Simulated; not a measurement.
Wanted: the native input for a run.

```yaml
Task: phonons
Functional: PBEsol
Potentials_or_basis: built-in PAW
Cutoff: "420 eV (not typed: the program's choice for these potentials)"
k_mesh: 7 × 7 × 6
Occupations: fermi-dirac, width 0.05 eV
Spin: no spin polarisation
```

Crystal: NbRu.

```
Ru Nb
1.0
     3.00000    0.00000    0.00000
     0.00000    3.00000    0.00000
     0.00000    0.00000    3.38000
Ru Nb
1 1
Direct
  0.50000 0.50000 0.50000
  0.00000 0.00000 0.00000
```

The input as run:

input.yaml

```yaml
crystal:
  lattice:
    - [3.0, 0.0, 0.0]
    - [0.0, 3.0, 0.0]
    - [0.0, 0.0, 3.38]
  atoms:
    - { symbol: Ru, position: [0.5, 0.5, 0.5] }
    - { symbol: Nb, position: [0.0, 0.0, 0.0] }
hamiltonian:
  xc: pbesol
  pseudopotentials: { kind: paw }
kpoints:
  mp_grid: { grid: [7, 7, 6] }
scf:
  occupations: { method: fermi_dirac, width: 0.05 }
phonons:
  method: dfpt
```

Potentials or basis: built-in PAW.

Command:

```console
$ dft run input.yaml --threads 2 --pin off --max-ram 5632MiB --backend cpu --events-out ev --progress --plain --runs-dir out
```

It gave:

* Band gap on the k mesh: none (metal or under the smearing width)
* Highest phonon frequency at Γ: 163 cm⁻¹

Wall time 16 s on 2 threads of Intel(R) Xeon(R) Processor @ 2.50GHz (Skylake/Cascade Lake), on a shared host, peak memory 0.46 GiB.
